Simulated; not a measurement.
# GdPd3 (Pm-3m): single point with PBEsol0

Aim: the single point of GdPd3 with PBEsol0.

All numbers are computed with an electronic-structure code; they aren't measurements. Logs are shortened: lines on timing, memory, paths and dates and some standing lists are left out, and cuts for length are marked.

## (1) The structure

It takes space group Pm-3m (No. 221, cubic). Conventional cell: a = 4.080 Å, b = 4.080 Å, c = 4.080 Å, α = 90.00°, β = 90.00°, γ = 90.00°. Around Gd (site symmetry m-3m) lie 12 Pd at 2.88 Å. Pd (site symmetry 4/mmm) is surrounded by 4 Gd at 2.88 Å and 8 Pd at 2.88 Å.

## (2) Single point, PBEsol0, collinear spin, ferromagnetic start

input.yaml reads:

```yaml
crystal:
  lattice:
    - [4.08, 0.0, 0.0]
    - [0.0, 4.08, 0.0]
    - [0.0, 0.0, 4.08]
  atoms:
    - { symbol: Gd, position: [0.0, 0.0, 0.0], spin: 7.0 }
    - { symbol: Pd, position: [0.5, 0.5, 0.0] }
    - { symbol: Pd, position: [0.5, 0.0, 0.5] }
    - { symbol: Pd, position: [0.0, 0.5, 0.5] }
hamiltonian:
  xc: { exchange: pbesol, correlation: pbesol, exx: { coeff: 0.25 } }
  pseudopotentials: { kind: paw }
magnetization:
  spin_polarized: true
kpoints:
  mp_grid: { grid: [4, 4, 4] }
scf:
  occupations: { method: fermi_dirac, width: 0.05 }
output:
  forces: true
  stress: true
  eigenvalues: true
```

Potentials or basis: built-in PAW.

Started as:

```bash
$ dft run input.yaml --threads 2 --pin off --max-ram 5632MiB --backend cpu --events-out ev --progress --plain --runs-dir out
```

What it wrote:

```text
Warning: output.stress: scf.convergence.dr2_threshold = 1e-7 eV (the SCF's general default) is looser than the 4e-10 eV advised for a printed stress (1e-10 eV for each atom of the cell: 4). What an SCF threshold leaves in a stress goes as its square root, and in the free energy as the threshold itself, and one threshold admits the most on a small cell: of the crystals measured, under no hybrid functional and no lock of the moments, on runs that ended without the residual-converged pass, on stresses that held no estimate of that error, the worst erred by over 100 MPa in a component at 1e-7 eV an atom and by under 5 at 1e-10. Set scf.convergence.dr2_threshold to 4e-10 eV or tighter. The threshold is an SCF's pass mark: one that does not reach it within its budget of iterations ends unconverged, or closes short of it on a stop that the run arms, and scf.convergence.dr2_threshold's page says what that costs each kind of run
Warning: output.stress: scf.exx.energy_threshold = 1e-6 eV is looser than the 4e-8 eV advised for a stress under a hybrid functional (1e-8 eV for each atom of the cell: 4). Every SCF of the exchange loop can meet its threshold on dr2 while the loop round them stops early: no threshold on dr2 bounds what that leaves in the stress. Set scf.exx.energy_threshold to 4e-8 eV or tighter. The threshold is the loop's pass mark: a loop that does not reach it within its budget of cycles ends unconverged, and scf.exx.energy_threshold's page has the law
Warning: RAYON_NUM_THREADS=2 ignored (pool sized by the plan → 2); use --threads N
Engine: dft, x86_64-unknown-linux-gnu
Pseudopotentials: kind: paw
Pseudopotential: Gd, paw, valence charge 18, recommended cutoff 420 eV (normal), Gd.paw
Pseudopotential: Pd, paw, valence charge 18, recommended cutoff 420 eV (normal), Pd.paw
Functional definition: unnamed
  parameter a_1 = 0.25
  exchange = (1 - a_1)*pbe_x(mu = 0.12345679012345678) + a_1*exact_x
  correlation = pbe_c(beta = 0.046)
Crystal: 4 atoms, lattice volume = 67.917 Å³
Basis set: ecut = 420 eV, 1357 PW (Γ), exchange–correlation on 60×60×60 points (8 copies of the dense FFT grid, shifted against one another)
Bands: 48, of which v1, the nominal top of the filled ones, is band 36 counted from 1 (35 counted from 0)
Symmetry: 48 space group operations
Space group: Pm-3m (ITA 221), of the structure as read, at distance tolerance 4.1e-5 Å
Magnetic group: BNS 221.92 (UNI 1594), of the structure as read, at distance tolerance 4.1e-5 Å
k-points: 10 of 64
Non-local potential: Gd, projectors of the file, l = 0: 3, l = 1: 2, l = 2: 2, l = 3: 3
Non-local potential: Pd, projectors of the file, l = 0: 2, l = 1: 2, l = 2: 2, l = 3: 1
PAW form: soft (Blöchl's): semilocal exchange-correlation on the pseudo side does not see the compensation charge
PAW frozen core: Gd, regenerated for the run's functional, and the local potential with it (the file was generated under x = pbe(κ = 0.804, μ = 0.2195149727645171), c = pbe(β = 0.06672455060314922))
PAW frozen core: Pd, regenerated for the run's functional, and the local potential with it (the file was generated under x = pbe(κ = 0.804, μ = 0.2195149727645171), c = pbe(β = 0.06672455060314922))
PAW one-centre angular grid: Gd, 590 points (default); XC on 64 Gauss nodes
PAW one-centre angular grid: Pd, 590 points (default); XC on 64 Gauss nodes
Initial density: superposition of atomic densities (chi_scale 0.1, normalization cell, long waves kept (reshape's long-wave potential 0.00 eV rms))
Starting moments: Σ|m| = 7 μB on 1 of 4 sites
Initial wavefunctions: pseudopotential atomic-orbital guess
Functional: x = pbesol(κ = 0.804, μ = 0.12345679012345678), c = pbesol(β = 0.046), warm-up for x = 0.75 pbesol(κ = 0.804, μ = 0.12345679012345678) + 0.25 exact, c = pbesol(β = 0.046)
SCF iter   1: F=—  HF=-29993.715506 eV  |F-HF|=—  |Δ(HF+E_count)|=         —  Δρ=6.21e-1 (↑3.16e-1 ↓6.21e-1)  dr2=8.48e2  dr2_m=2.54e1  M=0.432 μB ∫|m|=1.368 μB  β_m=0.02  ethr=1.00e-1  ⟨swp⟩=5.5  Hψ=2580  notcnv=0
Mixer restart at iter 1: flushing history
preconditioner: auto → Kerker (q_TF=auto, 2.755 Å⁻¹)  [metal: Δε(μ)=0.070 eV  Ē_g=9.400 eV  σ=0.050 eV  W_gap=0.32  n_scr=26 (ndim 8)  ℏωp=30.6 eV  f_vac=0.000  D(μ)=4.50/eV (n_scr^D=56)]
spin=Collinear: Kerker preconditioning applied to the charge; magnetization (m = ρ↑ − ρ↓) channel mixes plain (no charge-response kernel on spin).
SCF iter   2: F=—  HF=-29976.982460 eV  |F-HF|=—  |Δ(HF+E_count)|=    1.67e1  Δρ=5.81e-1 (↑2.92e-1 ↓5.81e-1)  dr2=7.36e2  dr2_m=2.22e1  M=0.834 μB ∫|m|=1.290 μB  β_m=0.03  ethr=1.00e-1  ⟨swp⟩=2.1  Hψ=1930  notcnv=0
[... 64 lines left out ...]
SCF iter   7: F=—  HF=-30043.811891 eV  |F-HF|=—  |Δ(HF+E_count)|=   7.25e-9  Δρ=1.34e-6 (↑1.34e-6 ↓7.14e-7)  dr2=3.63e-8  dr2_m=5.18e-10  M=7.094 μB ∫|m|=7.280 μB  β_m=0.77  ethr=1.97e-11  ⟨swp⟩=3.8  Hψ=2278  notcnv=0
Mixer restart at iter 7: flushing history
SCF iter   8: F=—  HF=-30043.811891 eV  |F-HF|=—  |Δ(HF+E_count)|=   1.49e-7  Δρ=5.41e-6 (↑5.41e-6 ↓3.93e-6)  dr2=6.73e-9  dr2_m=1.34e-8  M=7.094 μB ∫|m|=7.280 μB  β_m=0.77  ethr=2.40e-12 (applied; sched 1.00e-12)  ⟨swp⟩=5.0  Hψ=2857  notcnv=0
SCF iter   9: F=-30043.811891 eV  HF=-30043.811891 eV  |F-HF|=3.56e-9  |Δ(HF+E_count)|=   2.40e-8  Δρ=4.04e-6 (↑1.57e-6 ↓4.04e-6)  dr2=6.99e-9  dr2_m=4.82e-9  M=7.094 μB ∫|m|=7.280 μB  ethr=2.14e-12 (applied; sched 1.00e-12)  ⟨swp⟩=4.3  Hψ=2584  notcnv=0
SCF 4 converged in 9 iterations: F = -30043.811891 eV  dr2 = 6.99e-9
  Residual-converged pass: ⟨swp⟩=2.0  Hψ=1051  notcnv=0  max |occ|·‖R‖ = 2.4e-6 eV (tolerance 2.4e-6 eV)  dr2=6.99e-9  dr2_m=4.82e-9  dr2_onsite=8.85e-10  max |Δocc| = 6.2e-16
hybrid outer 3: dexx = +2.239e-5 eV, tail = 1.32e-7 eV, magnetization grown 1.0024 times (not accepted), Δε = 1.47e-2 eV (about 3.49e-4 eV left of the loop's levels)
Frozen-core exchange: fock
SCF iter   1: F=—  HF=-30043.811891 eV  |F-HF|=—  |Δ(HF+E_count)|=         —  Δρ=5.31e-6 (↑3.66e-6 ↓5.31e-6)  dr2=3.67e-9  dr2_m=1.21e-8  M=7.094 μB ∫|m|=7.280 μB  β_m=0.30  ethr=9.19e-10  ⟨swp⟩=3.8  Hψ=2076  notcnv=0
preconditioner: auto → none  [insulator: Δε(μ)=0.755 eV  Ē_g=12.590 eV  σ=0.050 eV  W_gap=1.00  n_scr=26 (ndim 8)  ℏωp=30.6 eV  f_vac=0.000  D(μ)=0.00/eV (n_scr^D=0)]
SCF iter   2: F=-30043.811891 eV  HF=-30043.811891 eV  |F-HF|=2.43e-9  |Δ(HF+E_count)|=   4.15e-9  Δρ=3.88e-6 (↑3.88e-6 ↓3.63e-6)  dr2=3.36e-10  dr2_m=8.68e-9  M=7.094 μB ∫|m|=7.280 μB  ethr=4.67e-12  ⟨swp⟩=4.0  Hψ=2335  notcnv=0
SCF 5 converged in 2 iterations: F = -30043.811891 eV  dr2 = 3.36e-10
  Residual-converged pass: ⟨swp⟩=2.3  Hψ=1407  notcnv=0  max |occ|·‖R‖ = 2.4e-6 eV (tolerance 2.4e-6 eV)  dr2=3.35e-10  dr2_m=8.67e-9  dr2_onsite=1.71e-9  max |Δocc| = 1.2e-14
hybrid outer 4: dexx = +3.756e-9 eV, tail = 2.16e-8 eV, Δε = 1.38e-4 eV (about 7.99e-5 eV left of the loop's levels), ΔF = 2.79e-29 eV/Å (tail inf)
this state was not tested for a lower state beside it, because the functional holds exact exchange (a hybrid, or Hartree-Fock), whose exchange loop this test does not read (fock_operator); the stability check (scf.self_checks: high) cannot read this state: a pseudopotential is PAW: the check reads norm-conserving sets alone
hybrid SCF converged: 4 outer / 22 inner (+20 warm-up), last move |dexx| = 3.76e-9 eV, tail = 2.16e-8 eV
Magnetization: 7.0937 μB (39.5469 up, 32.4531 down)
Absolute magnetization: 7.2805 μB (∫|ρ↑−ρ↓|, with the PAW one-centre terms)
Spin contamination: 0.0141 ħ² per cell (⟨S²⟩ above its minimum at these occupations)
Per-site moments (μB) at R_I (Å): [(7.0310046768453605, 1.1900607127369596), (-0.024128331905947115, 1.1900607127369596), (-0.024128331905947917, 1.1900607127369596), (-0.024128331905947056, 1.1900607127369596)]
Free energy (F): -30043.811891 eV
Frozen-core exchange: fock
Harris-Foulkes:  -30043.811891 eV  (|F-HF|=2.43e-9)
Internal energy: -30043.811815 eV  (E = F + TS)
E sigma→0 (E₀):  -30043.811853 eV
Entropy (-TS):   -0.000076 eV (-0.019 meV/atom)
Fermi energy:    18.917260 eV
--- Per-component energies (eV) ---
  E_band       = -559.193471
  E_kinetic    = 1958.535671
  E_local      = -7196.334373  (includes V_loc(G=0)·N_el)
  E_nonlocal   = 950.494896
  E_hartree    = 2964.084448
  E_xc         = -570.781441
  E_vxc        = -687.441929  (∫ρ·V_xc dr)
  E_exx        = -301.654031  (= α·E_x^exact, valence–valence)
  E_paw        = -17362.485020  (= ΣΔE_a)
  E_vpaw       = -909.308655  (= ΣTr[D̂ρ^β])
  E_aug_tail   = 0.000553  (compensation charges beyond the density's cutoff)
  E_ewald      = -10485.591104
  E_core_change = -0.081414  (= ΣΔE_core)
  E_smearing   = -0.000076  (= −TS)
  E_closure    = 0.000000  (closes the sum)
  Σ components = -30043.811891   (vs F -30043.811891, Δ=3.64e-12)
--- Forces (eV/Å), atoms counted from 1 ---
  atom   1  Gd     0.00000000     0.00000000    -0.00000000
  atom   2  Pd     0.00000000    -0.00000000     0.00000000
  atom   3  Pd     0.00000000    -0.00000000     0.00000000
  atom   4  Pd     0.00000000    -0.00000000     0.00000000
  max |Σ_I F_I| component: 2.17e-28 eV/Å
--- Stress (GPa, compression-positive) ---
       -0.586685      -0.000000       0.000000
        0.000000      -0.586685       0.000000
        0.000000      -0.000000      -0.586685
  P = ⅓ Tr σ = -0.5867 GPa (-5.867 kbar)
--- Band table (eV; the first three rows and the last of 20) ---
  k-point 0 ↑: bands = ["-70.2642", "-70.2306", "-70.2306", "-34.7820", "-34.7820", "-34.7820", "-34.7098", "-34.7098", "-34.7098", "-34.4981", "-34.4981", "-34.4981", "-29.4220", "-5.5904", "-5.5904", "-5.5904", "11.0053", "11.1185", "11.1185", "11.1185", "11.1288", "11.1318", "11.1318", "11.1318", "12.1726", "12.1726", "12.5978", "12.7041", "12.7041", "12.7041", "14.9892", "14.9892", "14.9892", "16.3989", "16.3989", "17.0852", "17.6888", "17.6888", "17.6888", "23.0944", "23.0944", "23.2194", "23.2194", "23.2194", "25.6897", "25.6897", "25.6897", "30.6770"]
  k-point 1 ↑: bands = ["-70.2602", "-70.2351", "-70.2307", "-34.7683", "-34.7683", "-34.7645", "-34.7138", "-34.7138", "-34.7109", "-34.5212", "-34.5082", "-34.5082", "-29.4136", "-5.7015", "-5.6052", "-5.6052", "11.0685", "11.0833", "11.0954", "11.1028", "11.1028", "11.1259", "11.1259", "11.8746", "12.7199", "12.7248", "13.0030", "13.0150", "13.2187", "13.2187", "14.6497", "15.2658", "15.2658", "16.0480", "16.4394", "16.5875", "16.5875", "16.6917", "17.6854", "19.8525", "22.3065", "22.3065", "22.5768", "24.0407", "25.4989", "26.8822", "26.8822", "28.9344"]
  k-point 2 ↑: bands = ["-70.2532", "-70.2419", "-70.2307", "-34.7494", "-34.7494", "-34.7417", "-34.7222", "-34.7222", "-34.7120", "-34.5467", "-34.5186", "-34.5186", "-29.4052", "-5.8112", "-5.6200", "-5.6200", "11.0328", "11.0603", "11.0671", "11.0893", "11.0893", "11.1217", "11.1217", "13.2479", "13.3312", "13.5094", "13.5578", "13.5924", "14.0385", "14.4597", "14.4597", "14.7039", "14.7039", "15.8209", "15.8209", "15.9076", "16.1625", "16.2714", "16.6036", "17.6843", "21.2975", "21.2975", "22.0457", "23.7247", "25.3305", "28.1952", "29.1191", "29.1191"]
  k-point 9 ↓: bands = ["-70.2771", "-70.2771", "-70.2771", "-34.8505", "-34.8505", "-34.8505", "-34.7571", "-34.6780", "-34.6780", "-34.6780", "-34.5026", "-34.5026", "-26.0845", "-3.2831", "-3.2831", "-3.2831", "12.6109", "12.6109", "12.6109", "12.8720", "14.4270", "14.4270", "14.4270", "15.1193", "15.1193", "15.1193", "15.3246", "15.3246", "17.2752", "17.2752", "17.2752", "19.4093", "21.6072", "21.6072", "21.6072", "22.3377", "22.3377", "22.3377", "23.8217", "23.8217", "23.8217", "23.9174", "23.9174", "23.9174", "24.0797", "26.4077", "26.4077", "30.4500"]
```

It took 66 s on 2 threads of Intel Xeon 6975P-C (Granite Rapids), shared host; peak memory 1.2 GiB.

What came out:

```
Free energy            : -30043.8119 eV
Pressure               : -0.6 GPa
Band gap on the k mesh : none (metal or under the smearing width)
Net moment             : 7.09 μB per cell
Absolute moment        : 7.28 μB per cell
Site moments           : Gd +7.03; Pd -0.02 μB
```

Caveat: the k mesh is coarse (spacing up to 0.38 Å⁻¹), so the values aren't converged, least of all with exact exchange; the magnetic or orbital state may not be the lowest; spin-orbit coupling is left out, which moves the levels of the heavy elements; the PAW data sets come from PBE, with cores solved anew for the run's functional, which leaves a small shift of forces and pressure; the thresholds are loose for stress.
